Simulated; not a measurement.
# Run times of several calculations on LiBeBO₃

Cell: 12 atoms, space group P-1, a = 4.626 Å, b = 4.686 Å, c = 5.894 Å, α = 68.22°, β = 72.01°, γ = 61.02°.

All runs are DFT with the program on 1 thread of Intel Xeon Platinum 8259CL CPU @ 2.50GHz (Skylake/Cascade Lake) (x86_64; 16 cores open to the job, memory cap 2.5 GiB, no GPU), a shared host.

(1) Rank the runs by wall time, shortest first.
A. single point at relaxed positions, r2SCAN, 500 eV, 6×6×4 k-points, smearing 0.02 eV
B. single point, PBE, 420 eV, 6×6×4 k-points, smearing 0.02 eV
C. relaxation of the ions, PBE, 420 eV, 6×6×4 k-points, smearing 0.02 eV

## Answers

(1) B (20 s, 0.56 GiB), A (44 s, 0.81 GiB), C (74 s, 0.59 GiB).
